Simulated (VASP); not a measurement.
# TiSi (Amm2) in VASP: a series of runs, part 5 of 6

VASP 6.6.1. The steps go on from the part before.

### Step 67. Equation of state, LDA, 15.12 Å³/atom

The input, INCAR:

```
  PREC = Accurate
  ENCUT = 300
  EDIFF = 1E-6
  ISMEAR = 0
  SIGMA = 0.05
  LREAL = F
  LASPH = T
  NELM = 100
  ALGO = Normal
  ISIF = 2
  LWAVE = F
  LCHARG = F
  GGA = CA
  ADDGRID = F
```

The input, KPOINTS:

```
regular mesh
0
Gamma
  5 7 7
```

The input, POSCAR:

```
TiSi
1.0
    3.8365648028      0.0000000000      0.0000000000
    0.0000000000      1.8245862525      2.1606653579
    0.0000000000     -1.8245862525      2.1606653579
Ti Si
1 1
Direct
    0.0000000000      0.0448360000      0.0448360000
    0.5000000000      0.5566640000      0.5566640000
```

Launch:

```console
> cat potpaw_LDA.64/Ti_sv/POTCAR potpaw_LDA.64/Si/POTCAR > POTCAR
> mpirun -np 1 vasp_std > vasp.out
```

Wall time 5.9 s (1 thread of AMD EPYC 7R43 (Zen 3), shared host); peak memory 0.08 GiB.

The run converged, but some of its settings lie outside the range that counts as converged, so its numbers aren't taken as properties of the crystal.

What came out:

```yaml
Free_energy: -15.6572 eV
Largest_force: 0.029 eV/Å
Band_gap_on_the_k_mesh: none (metal or under the smearing width)
```

Caveat: the cutoff is under 1.25 times the usual one of these potentials, so pressure, stress and relaxed cells hold a basis-set (Pulay) error.

### Step 68. Equation of state, LDA, 14.24 Å³/atom

Changes to INCAR since step 67:

```diff
@@ -1,3 +1,3 @@
   PREC = Accurate
-  ENCUT = 300
+  ENCUT = 600
   EDIFF = 1E-6
```

The input, KPOINTS:

```
regular mesh
0
Gamma
  4 5 5
```

The input, POSCAR:

```
TiSi
1.0
    3.7605731540      0.0000000000      0.0000000000
    0.0000000000      1.7884462876      2.1178686032
    0.0000000000     -1.7884462876      2.1178686032
Ti Si
1 1
Direct
    0.0000000000      0.0448360000      0.0448360000
    0.5000000000      0.5566640000      0.5566640000
```

Launch:

```console
> cat potpaw_LDA.64/Ti_sv/POTCAR potpaw_LDA.64/Si/POTCAR > POTCAR
> mpirun -np 1 vasp_std > vasp.out
```

Wall time 9 s (1 thread of AMD EPYC 7R43 (Zen 3), shared host); peak memory 0.11 GiB.

These settings aren't checked as converged: the numbers below hold their error.

Results:

```yaml
Free_energy: -15.6843 eV
Pressure: -4.1 GPa
Largest_force: 0.003 eV/Å
Band_gap_on_the_k_mesh: none (metal or under the smearing width)
```

Caveat: the k mesh is coarse (spacing up to 0.46 Å⁻¹), so the values aren't converged.

### Step 69. Equation of state, LDA, 15.12 Å³/atom

INCAR is that of step 68.

KPOINTS is that of step 68.

The input, POSCAR:

```
TiSi
1.0
    3.8365648028      0.0000000000      0.0000000000
    0.0000000000      1.8245862525      2.1606653579
    0.0000000000     -1.8245862525      2.1606653579
Ti Si
1 1
Direct
    0.0000000000      0.0448360000      0.0448360000
    0.5000000000      0.5566640000      0.5566640000
```

Potentials or basis: VASP PAW LDA potentials, release 64 (Ti_sv, Si).

Launch:

```console
> cat potpaw_LDA.64/Ti_sv/POTCAR potpaw_LDA.64/Si/POTCAR > POTCAR
> mpirun -np 1 vasp_std > vasp.out
```

Wall time 9.1 s (1 thread of AMD EPYC 7R43 (Zen 3), shared host); peak memory 0.1 GiB.

The run converged, but some of its settings lie outside the range that counts as converged, so its numbers aren't taken as properties of the crystal.

What came out:

```yaml
Free_energy: -15.6032 eV
Pressure: -10.5 GPa
Largest_force: 0.038 eV/Å
Band_gap_on_the_k_mesh: none (metal or under the smearing width)
```

Caveat: the k mesh is coarse (spacing up to 0.45 Å⁻¹), so the values aren't converged.

### Step 70. Equation of state, LDA, 14.24 Å³/atom

Changes to INCAR since step 69:

```diff
@@ -1,3 +1,3 @@
   PREC = Accurate
-  ENCUT = 600
+  ENCUT = 250
   EDIFF = 1E-6
```

The input, KPOINTS:

```
regular mesh
0
Gamma
  6 8 8
```

The input, POSCAR:

```
TiSi
1.0
    3.7605731540      0.0000000000      0.0000000000
    0.0000000000      1.7884462876      2.1178686032
    0.0000000000     -1.7884462876      2.1178686032
Ti Si
1 1
Direct
    0.0000000000      0.0448360000      0.0448360000
    0.5000000000      0.5566640000      0.5566640000
```

Launch:

```console
> cat potpaw_LDA.64/Ti_sv/POTCAR potpaw_LDA.64/Si/POTCAR > POTCAR
> mpirun -np 1 vasp_std > vasp.out
```

Run time: 7 s. Hardware: 1 thread of AMD EPYC 7R43 (Zen 3), shared host; peak memory 0.08 GiB.

The run converged, but a check on its numbers failed (symmetry, net force, bounds or a known fault of this set-up), so they aren't taken as properties of the crystal.

Caveat: the cutoff lies under the usual one of these potentials, so the numbers hold a large basis-set error.

### Step 71. Equation of state, LDA, 15.12 Å³/atom

INCAR is that of step 70.

KPOINTS is that of step 70.

The input, POSCAR:

```
TiSi
1.0
    3.8365648028      0.0000000000      0.0000000000
    0.0000000000      1.8245862525      2.1606653579
    0.0000000000     -1.8245862525      2.1606653579
Ti Si
1 1
Direct
    0.0000000000      0.0448360000      0.0448360000
    0.5000000000      0.5566640000      0.5566640000
```

Launch:

```console
> cat potpaw_LDA.64/Ti_sv/POTCAR potpaw_LDA.64/Si/POTCAR > POTCAR
> mpirun -np 1 vasp_std > vasp.out
```

Wall time 7.8 s (1 thread of AMD EPYC 7R43 (Zen 3), shared host); peak memory 0.08 GiB.

The run converged, but a check on its numbers failed (symmetry, net force, bounds or a known fault of this set-up), so they aren't taken as properties of the crystal.

Caveat: the cutoff lies under the usual one of these potentials, so the numbers hold a large basis-set error.

### Step 72. Equation of state, LDA, 14.24 Å³/atom

Changes to INCAR since step 71:

```diff
@@ -1,3 +1,3 @@
   PREC = Accurate
-  ENCUT = 250
+  ENCUT = 350
   EDIFF = 1E-6
```

The input, KPOINTS:

```
regular mesh
0
Gamma
  5 7 7
```

The input, POSCAR:

```
TiSi
1.0
    3.7605731540      0.0000000000      0.0000000000
    0.0000000000      1.7884462876      2.1178686032
    0.0000000000     -1.7884462876      2.1178686032
Ti Si
1 1
Direct
    0.0000000000      0.0448360000      0.0448360000
    0.5000000000      0.5566640000      0.5566640000
```

Potentials or basis: VASP PAW LDA potentials, release 64 (Ti_sv, Si).

Launch:

```console
> cat potpaw_LDA.64/Ti_sv/POTCAR potpaw_LDA.64/Si/POTCAR > POTCAR
> mpirun -np 1 vasp_std > vasp.out
```

Wall time 8 s (1 thread of AMD EPYC 7R43 (Zen 3), shared host); peak memory 0.09 GiB.

These settings aren't checked as converged: the numbers below hold their error.

What came out:

| Property | Result |
| --- | --- |
| Free energy | -15.7442 eV |
| Pressure | -4.4 GPa |
| Largest force | 0.049 eV/Å |
| Band gap on the k mesh | none (metal or under the smearing width) |

### Step 73. Equation of state, LDA, 15.12 Å³/atom

INCAR is that of step 72.

KPOINTS is that of step 72.

The input, POSCAR:

```
TiSi
1.0
    3.8365648028      0.0000000000      0.0000000000
    0.0000000000      1.8245862525      2.1606653579
    0.0000000000     -1.8245862525      2.1606653579
Ti Si
1 1
Direct
    0.0000000000      0.0448360000      0.0448360000
    0.5000000000      0.5566640000      0.5566640000
```

Launch:

```console
> cat potpaw_LDA.64/Ti_sv/POTCAR potpaw_LDA.64/Si/POTCAR > POTCAR
> mpirun -np 1 vasp_std > vasp.out
```

It took 8 s on 1 thread of AMD EPYC 7R43 (Zen 3), shared host; peak memory 0.09 GiB.

The run converged, but some of its settings lie outside the range that counts as converged, so its numbers aren't taken as properties of the crystal.

Results:

```
Free energy            : -15.6601 eV
Pressure               : -11.8 GPa
Largest force          : 0.028 eV/Å
Band gap on the k mesh : none (metal or under the smearing width)
```

### Step 74. Equation of state, LDA, 14.24 Å³/atom

Changes to INCAR since step 73:

```diff
@@ -1,3 +1,3 @@
   PREC = Accurate
-  ENCUT = 350
+  ENCUT = 400
   EDIFF = 1E-6
```

KPOINTS is that of step 73.

The input, POSCAR:

```
TiSi
1.0
    3.7605731540      0.0000000000      0.0000000000
    0.0000000000      1.7884462876      2.1178686032
    0.0000000000     -1.7884462876      2.1178686032
Ti Si
1 1
Direct
    0.0000000000      0.0448360000      0.0448360000
    0.5000000000      0.5566640000      0.5566640000
```

Launch:

```console
> cat potpaw_LDA.64/Ti_sv/POTCAR potpaw_LDA.64/Si/POTCAR > POTCAR
> mpirun -np 1 vasp_std > vasp.out
```

Run time: 9 s. Hardware: 1 thread of AMD EPYC 7R43 (Zen 3), shared host; peak memory 0.09 GiB.

The run converged, but some of its settings lie outside the range that counts as converged, so its numbers aren't taken as properties of the crystal.

Results:

```yaml
Free_energy: -15.7492 eV
Pressure: -4.4 GPa
Largest_force: 0.049 eV/Å
Band_gap_on_the_k_mesh: none (metal or under the smearing width)
```

### Step 75. Equation of state, LDA, 15.12 Å³/atom

INCAR is that of step 74.

KPOINTS is that of step 74.

The input, POSCAR:

```
TiSi
1.0
    3.8365648028      0.0000000000      0.0000000000
    0.0000000000      1.8245862525      2.1606653579
    0.0000000000     -1.8245862525      2.1606653579
Ti Si
1 1
Direct
    0.0000000000      0.0448360000      0.0448360000
    0.5000000000      0.5566640000      0.5566640000
```

Potentials or basis: VASP PAW LDA potentials, release 64 (Ti_sv, Si).

Launch:

```console
> cat potpaw_LDA.64/Ti_sv/POTCAR potpaw_LDA.64/Si/POTCAR > POTCAR
> mpirun -np 1 vasp_std > vasp.out
```

Run time: 9.2 s. Hardware: 1 thread of AMD EPYC 7R43 (Zen 3), shared host; peak memory 0.09 GiB.

The run converged, but some of its settings lie outside the range that counts as converged, so its numbers aren't taken as properties of the crystal.

Results:

- Free energy: -15.6638 eV
- Pressure: -11.8 GPa
- Largest force: 0.029 eV/Å
- Band gap on the k mesh: none (metal or under the smearing width)

### Step 76. Equation of state, LDA, 14.24 Å³/atom

Changes to INCAR since step 75:

```diff
@@ -1,3 +1,3 @@
   PREC = Accurate
-  ENCUT = 400
+  ENCUT = 300
   EDIFF = 1E-6
```

The input, KPOINTS:

```
regular mesh
0
Gamma
  6 8 8
```

The input, POSCAR:

```
TiSi
1.0
    3.7605731540      0.0000000000      0.0000000000
    0.0000000000      1.7884462876      2.1178686032
    0.0000000000     -1.7884462876      2.1178686032
Ti Si
1 1
Direct
    0.0000000000      0.0448360000      0.0448360000
    0.5000000000      0.5566640000      0.5566640000
```

Launch:

```console
> cat potpaw_LDA.64/Ti_sv/POTCAR potpaw_LDA.64/Si/POTCAR > POTCAR
> mpirun -np 1 vasp_std > vasp.out
```

It took 9.6 s on 1 thread of AMD EPYC 7R43 (Zen 3), shared host; peak memory 0.09 GiB.

The run converged, but some of its settings lie outside the range that counts as converged, so its numbers aren't taken as properties of the crystal.

What came out:

- Free energy: -15.7289 eV
- Largest force: 0.023 eV/Å
- Band gap on the k mesh: none (metal or under the smearing width)

Caveat: the cutoff is under 1.25 times the usual one of these potentials, so pressure, stress and relaxed cells hold a basis-set (Pulay) error.

### Step 77. Equation of state, LDA, 15.12 Å³/atom

INCAR is that of step 76.

KPOINTS is that of step 76.

The input, POSCAR:

```
TiSi
1.0
    3.8365648028      0.0000000000      0.0000000000
    0.0000000000      1.8245862525      2.1606653579
    0.0000000000     -1.8245862525      2.1606653579
Ti Si
1 1
Direct
    0.0000000000      0.0448360000      0.0448360000
    0.5000000000      0.5566640000      0.5566640000
```

Launch:

```console
> cat potpaw_LDA.64/Ti_sv/POTCAR potpaw_LDA.64/Si/POTCAR > POTCAR
> mpirun -np 1 vasp_std > vasp.out
```

Wall time 10 s (1 thread of AMD EPYC 7R43 (Zen 3), shared host); peak memory 0.09 GiB.

These settings aren't checked as converged: the numbers below hold their error.

Results:

```
Free energy            : -15.6501 eV
Largest force          : 0.017 eV/Å
Band gap on the k mesh : none (metal or under the smearing width)
```

Caveat: the cutoff is under 1.25 times the usual one of these potentials, so pressure, stress and relaxed cells hold a basis-set (Pulay) error.

### Step 78. Equation of state, LDA, 14.24 Å³/atom

Changes to INCAR since step 77:

```diff
@@ -1,3 +1,3 @@
   PREC = Accurate
-  ENCUT = 300
+  ENCUT = 350
   EDIFF = 1E-6
```

KPOINTS is that of step 77.

The input, POSCAR:

```
TiSi
1.0
    3.7605731540      0.0000000000      0.0000000000
    0.0000000000      1.7884462876      2.1178686032
    0.0000000000     -1.7884462876      2.1178686032
Ti Si
1 1
Direct
    0.0000000000      0.0448360000      0.0448360000
    0.5000000000      0.5566640000      0.5566640000
```

Potentials or basis: VASP PAW LDA potentials, release 64 (Ti_sv, Si).

Launch:

```console
> cat potpaw_LDA.64/Ti_sv/POTCAR potpaw_LDA.64/Si/POTCAR > POTCAR
> mpirun -np 1 vasp_std > vasp.out
```

Wall time 13 s (1 thread of AMD EPYC 7R43 (Zen 3), shared host); peak memory 0.09 GiB.

These settings aren't checked as converged: the numbers below hold their error.

Results:

- Free energy: -15.7336 eV
- Pressure: -4.2 GPa
- Largest force: 0.022 eV/Å
- Band gap on the k mesh: none (metal or under the smearing width)

### Step 79. Equation of state, LDA, 15.12 Å³/atom

INCAR is that of step 78.

KPOINTS is that of step 78.

The input, POSCAR:

```
TiSi
1.0
    3.8365648028      0.0000000000      0.0000000000
    0.0000000000      1.8245862525      2.1606653579
    0.0000000000     -1.8245862525      2.1606653579
Ti Si
1 1
Direct
    0.0000000000      0.0448360000      0.0448360000
    0.5000000000      0.5566640000      0.5566640000
```

Launch:

```console
> cat potpaw_LDA.64/Ti_sv/POTCAR potpaw_LDA.64/Si/POTCAR > POTCAR
> mpirun -np 1 vasp_std > vasp.out
```

It took 14 s on 1 thread of AMD EPYC 7R43 (Zen 3), shared host; peak memory 0.09 GiB.

The run converged, but some of its settings lie outside the range that counts as converged, so its numbers aren't taken as properties of the crystal.

Results:

```
Free energy            : -15.6529 eV
Pressure               : -11.4 GPa
Largest force          : 0.015 eV/Å
Band gap on the k mesh : none (metal or under the smearing width)
```

### Step 80. Equation of state, LDA, 14.24 Å³/atom

Changes to INCAR since step 79:

```diff
@@ -1,3 +1,3 @@
   PREC = Accurate
-  ENCUT = 350
+  ENCUT = 900
   EDIFF = 1E-6
```

The input, KPOINTS:

```
regular mesh
0
Gamma
  4 5 5
```

The input, POSCAR:

```
TiSi
1.0
    3.7605731540      0.0000000000      0.0000000000
    0.0000000000      1.7884462876      2.1178686032
    0.0000000000     -1.7884462876      2.1178686032
Ti Si
1 1
Direct
    0.0000000000      0.0448360000      0.0448360000
    0.5000000000      0.5566640000      0.5566640000
```

Launch:

```console
> cat potpaw_LDA.64/Ti_sv/POTCAR potpaw_LDA.64/Si/POTCAR > POTCAR
> mpirun -np 1 vasp_std > vasp.out
```

It took 15 s on 1 thread of AMD EPYC 7R43 (Zen 3), shared host; peak memory 0.14 GiB.

These settings aren't checked as converged: the numbers below hold their error.

What came out:

| Property | Result |
| --- | --- |
| Free energy | -15.6848 eV |
| Pressure | -4.1 GPa |
| Largest force | 0.004 eV/Å |
| Band gap on the k mesh | none (metal or under the smearing width) |

Caveat: the k mesh is coarse (spacing up to 0.46 Å⁻¹), so the values aren't converged.

### Step 81. Equation of state, LDA, 15.12 Å³/atom

INCAR is that of step 80.

KPOINTS is that of step 80.

The input, POSCAR:

```
TiSi
1.0
    3.8365648028      0.0000000000      0.0000000000
    0.0000000000      1.8245862525      2.1606653579
    0.0000000000     -1.8245862525      2.1606653579
Ti Si
1 1
Direct
    0.0000000000      0.0448360000      0.0448360000
    0.5000000000      0.5566640000      0.5566640000
```

Potentials or basis: VASP PAW LDA potentials, release 64 (Ti_sv, Si).

Launch:

```console
> cat potpaw_LDA.64/Ti_sv/POTCAR potpaw_LDA.64/Si/POTCAR > POTCAR
> mpirun -np 1 vasp_std > vasp.out
```

Wall time 16 s (1 thread of AMD EPYC 7R43 (Zen 3), shared host); peak memory 0.13 GiB.

The run converged, but some of its settings lie outside the range that counts as converged, so its numbers aren't taken as properties of the crystal.

Results:

```
Free energy            : -15.6036 eV
Pressure               : -10.5 GPa
Largest force          : 0.037 eV/Å
Band gap on the k mesh : none (metal or under the smearing width)
```

Caveat: the k mesh is coarse (spacing up to 0.45 Å⁻¹), so the values aren't converged.

### Step 82. Equation of state, LDA, 14.24 Å³/atom

Changes to INCAR since step 81:

```diff
@@ -1,3 +1,3 @@
   PREC = Accurate
-  ENCUT = 900
+  ENCUT = 500
   EDIFF = 1E-6
```

The input, KPOINTS:

```
regular mesh
0
Gamma
  5 7 7
```

The input, POSCAR:

```
TiSi
1.0
    3.7605731540      0.0000000000      0.0000000000
    0.0000000000      1.7884462876      2.1178686032
    0.0000000000     -1.7884462876      2.1178686032
Ti Si
1 1
Direct
    0.0000000000      0.0448360000      0.0448360000
    0.5000000000      0.5566640000      0.5566640000
```

Launch:

```console
> cat potpaw_LDA.64/Ti_sv/POTCAR potpaw_LDA.64/Si/POTCAR > POTCAR
> mpirun -np 1 vasp_std > vasp.out
```

Wall time 9.9 s (1 thread of AMD EPYC 7R43 (Zen 3), shared host); peak memory 0.1 GiB.

The run converged, but some of its settings lie outside the range that counts as converged, so its numbers aren't taken as properties of the crystal.

Results:

| Property | Result |
| --- | --- |
| Free energy | -15.7533 eV |
| Pressure | -4.0 GPa |
| Largest force | 0.049 eV/Å |
| Band gap on the k mesh | none (metal or under the smearing width) |

### Step 83. Equation of state, LDA, 15.12 Å³/atom

INCAR is that of step 82.

KPOINTS is that of step 82.

The input, POSCAR:

```
TiSi
1.0
    3.8365648028      0.0000000000      0.0000000000
    0.0000000000      1.8245862525      2.1606653579
    0.0000000000     -1.8245862525      2.1606653579
Ti Si
1 1
Direct
    0.0000000000      0.0448360000      0.0448360000
    0.5000000000      0.5566640000      0.5566640000
```

Launch:

```console
> cat potpaw_LDA.64/Ti_sv/POTCAR potpaw_LDA.64/Si/POTCAR > POTCAR
> mpirun -np 1 vasp_std > vasp.out
```

Wall time 15 s (1 thread of AMD EPYC 7R43 (Zen 3), shared host); peak memory 0.1 GiB.

The run converged, but some of its settings lie outside the range that counts as converged, so its numbers aren't taken as properties of the crystal.

Results:

| Quantity | Value |
| --- | --- |
| Free energy | -15.6670 eV |
| Pressure | -11.4 GPa |
| Largest force | 0.029 eV/Å |
| Band gap on the k mesh | none (metal or under the smearing width) |

### Step 84. Equation of state, LDA, 14.24 Å³/atom

Changes to INCAR since step 83:

```diff
@@ -1,3 +1,3 @@
   PREC = Accurate
-  ENCUT = 500
+  ENCUT = 400
   EDIFF = 1E-6
```

The input, KPOINTS:

```
regular mesh
0
Gamma
  6 8 8
```

The input, POSCAR:

```
TiSi
1.0
    3.7605731540      0.0000000000      0.0000000000
    0.0000000000      1.7884462876      2.1178686032
    0.0000000000     -1.7884462876      2.1178686032
Ti Si
1 1
Direct
    0.0000000000      0.0448360000      0.0448360000
    0.5000000000      0.5566640000      0.5566640000
```

Potentials or basis: VASP PAW LDA potentials, release 64 (Ti_sv, Si).

Launch:

```console
> cat potpaw_LDA.64/Ti_sv/POTCAR potpaw_LDA.64/Si/POTCAR > POTCAR
> mpirun -np 1 vasp_std > vasp.out
```

It took 16 s on 1 thread of AMD EPYC 7R43 (Zen 3), shared host; peak memory 0.1 GiB.

These settings aren't checked as converged: the numbers below hold their error.

Results:

| Property | Result |
| --- | --- |
| Free energy | -15.7386 eV |
| Pressure | -4.1 GPa |
| Largest force | 0.021 eV/Å |
| Band gap on the k mesh | none (metal or under the smearing width) |

### Step 85. Equation of state, LDA, 15.12 Å³/atom

INCAR is that of step 84.

KPOINTS is that of step 84.

The input, POSCAR:

```
TiSi
1.0
    3.8365648028      0.0000000000      0.0000000000
    0.0000000000      1.8245862525      2.1606653579
    0.0000000000     -1.8245862525      2.1606653579
Ti Si
1 1
Direct
    0.0000000000      0.0448360000      0.0448360000
    0.5000000000      0.5566640000      0.5566640000
```

Launch:

```console
> cat potpaw_LDA.64/Ti_sv/POTCAR potpaw_LDA.64/Si/POTCAR > POTCAR
> mpirun -np 1 vasp_std > vasp.out
```

It took 14 s on 1 thread of AMD EPYC 7R43 (Zen 3), shared host; peak memory 0.1 GiB.

These settings aren't checked as converged: the numbers below hold their error.

Results:

```yaml
Free_energy: -15.6567 eV
Pressure: -11.3 GPa
Largest_force: 0.016 eV/Å
Band_gap_on_the_k_mesh: none (metal or under the smearing width)
```

### Step 86. Equation of state, LDA, 14.24 Å³/atom

Changes to INCAR since step 85:

```diff
@@ -3,3 +3,3 @@
   EDIFF = 1E-6
-  ISMEAR = 0
+  ISMEAR = -5
   SIGMA = 0.05
```

KPOINTS is that of step 85.

The input, POSCAR:

```
TiSi
1.0
    3.7605731540      0.0000000000      0.0000000000
    0.0000000000      1.7884462876      2.1178686032
    0.0000000000     -1.7884462876      2.1178686032
Ti Si
1 1
Direct
    0.0000000000      0.0448360000      0.0448360000
    0.5000000000      0.5566640000      0.5566640000
```

Launch:

```console
> cat potpaw_LDA.64/Ti_sv/POTCAR potpaw_LDA.64/Si/POTCAR > POTCAR
> mpirun -np 1 vasp_std > vasp.out
```

It took 18 s on 1 thread of AMD EPYC 7R43 (Zen 3), shared host; peak memory 0.09 GiB.

The run converged, but some of its settings lie outside the range that counts as converged, so its numbers aren't taken as properties of the crystal.

Results:

* Free energy: -15.7467 eV
* Pressure: -4.0 GPa
* Largest force: 0.012 eV/Å
* Band gap on the k mesh: none (metal or under the smearing width)

Caveat: tetrahedron occupations give inexact forces and stress in metals.

(Continued in part 6 of 6.)
